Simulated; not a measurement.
**Zr₇N₄O₈, one structure, two calculations**

Cell: a computed structure from the Materials Project (it need not be an observed phase), taken as it stands.

Space group P-1 (No. 2); a = 6.2314, b = 6.2889, c = 6.4869 Å, α = 100.48°, β = 99.87°, γ = 99.13°.

| site | Wyckoff | site symmetry | x | y | z |
| --- | --- | --- | --- | --- | --- |
| Zr1 | 2i | 1 | 0.2789 | 0.1268 | 0.6193 |
| Zr2 | 1a | -1 | 0.0000 | 0.0000 | 0.0000 |
| Zr3 | 2i | 1 | 0.8408 | 0.3850 | 0.6782 |
| Zr4 | 2i | 1 | 0.6045 | 0.3245 | 0.1344 |
| N8 | 2i | 1 | 0.9311 | 0.0753 | 0.6827 |
| N9 | 2i | 1 | 0.5656 | 0.4061 | 0.8183 |
| O12 | 2i | 1 | 0.3232 | 0.0824 | 0.9524 |
| O13 | 2i | 1 | 0.5777 | 0.1690 | 0.4071 |
| O14 | 2i | 1 | 0.9440 | 0.3281 | 0.1082 |
| O15 | 2i | 1 | 0.1842 | 0.4288 | 0.5695 |

One atom of each set is listed.

First run. The numbers come from a DFT calculation (PBE, plane waves and PAW, scalar-relativistic, 420 eV cutoff, Γ-centred 4×4×4 k-points, Fermi–Dirac smearing 0.02 eV).

| site | V_zz (10²¹ V/m²) | η |
| --- | --- | --- |
| Zr1 | 9.95 | 0.32 |
| Zr2 | 12.79 | 0.52 |
| Zr3 | 8.73 | 0.18 |
| Zr4 | -7.35 | 0.63 |
| N8 | -1.13 | 0.80 |
| N9 | 1.19 | 0.59 |
| O12 | -2.37 | 0.93 |
| O13 | 2.16 | 0.39 |
| O14 | 1.54 | 0.62 |
| O15 | 1.90 | 0.93 |

Second run. The same atoms and settings, except that the functional is r2SCAN and the cutoff is 500 eV.

Q: Given the first result, estimate the second.

A: 

| site | V_zz | η | change of V_zz |
| --- | --- | --- | --- |
| Zr1 | 10.08 | 0.29 | +0.13 |
| Zr2 | 12.82 | 0.54 | +0.03 |
| Zr3 | 8.76 | 0.21 | +0.03 |
| Zr4 | -7.48 | 0.69 | -0.13 |
| N8 | -1.21 | 0.77 | -0.08 |
| N9 | 1.28 | 0.57 | +0.09 |
| O12 | -2.42 | 0.96 | -0.05 |
| O13 | 2.28 | 0.34 | +0.12 |
| O14 | 1.63 | 0.59 | +0.09 |
| O15 | 2.00 | 0.98 | +0.10 |

The largest change of V_zz is on Zr4, from -7.35 to -7.48. In per cent, |V_zz| changes by 0 to +2 on Zr, +7 to +8 on N, +2 to +6 on O (all sites that start above 0.5).

Without spin–orbit coupling (the program notes it for Zr) the gradients can shift by some per cent, and by up to a factor of two, as the program warns.
For the second run: At this cell the r2SCAN pressure is -7 GPa, so with r2SCAN the cell would shrink if it were relaxed. The entry's cell may itself be off. The largest force is 0.3 eV/Å, so the atoms aren't at the calculated equilibrium and relaxing them would move these values.

Cost: of two timed runs behind this (inputs of 19 atoms), the shorter took 1.7 min of wall time and the longer 2.9 min, on one thread of Arm Neoverse V1. Launch command: `dft run input.yaml --threads 1 --pin off --max-ram 2560MiB --backend cpu --events-out ev --progress --plain --runs-dir out`. The hosts were shared, so the times are rough. The program was a development build.
